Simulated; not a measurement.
The system is ScS.

```
Sc S
1.0
     0.00000    2.58300    2.58300
     2.58300    0.00000    2.58300
     2.58300    2.58300    0.00000
Sc S
1 1
Direct
  0.50000 0.50000 0.50000
  0.00000 0.00000 0.00000
```

* Program: an electronic-structure code
* Task: relaxation of cell and atoms
* Functional: PBEsol
* Dispersion: D3(BJ)
* Potentials or basis: all-electron LAPW, scalar-relativistic
* Basis error allowed: 0.001 eV/atom
* k mesh: 9 × 9 × 9
* Occupations: fermi-dirac, width 0.05 eV
* Spin: no spin polarisation

At the start: volume 17.23 Å³/atom.

Question: How do energy, volume and symmetry change on relaxing?

Answer: Over 4 steps the energy falls by 13.6 meV/atom and the volume is 16.43 Å³/atom (-4.6 %); space group Fm-3m (No. 225, to 0.05 Å).

The path:
```
step  energy change (eV)  largest force (eV/Å)  volume (Å³)
   1              0.0000                0.0000        34.47
   2             -0.0269                0.0000        32.69
   3             -0.0272                0.0000        32.87
   4             -0.0272                0.0000        32.87
```

Final structure:
```yaml
crystal:
  lattice:
    - [0.00000, 2.54236, 2.54236]
    - [2.54236, 0.00000, 2.54236]
    - [2.54236, 2.54236, 0.00000]
  atoms:
    - { symbol: Sc, position: [0.50000, 0.50000, 0.50000] }
    - { symbol: S, position: [0.00000, 0.00000, 0.00000] }
```

The PBEsol+D3(BJ) cell relaxation behind this (2 atoms in its input) took 14 s on one thread of Arm Neoverse V1, with a peak memory of 0.27 GiB. The command was `dft run input.yaml --threads 1 --pin off --max-ram 3072MiB --backend cpu --events-out ev --progress --plain --runs-dir out`. The host was shared with other jobs. The program was a development build.
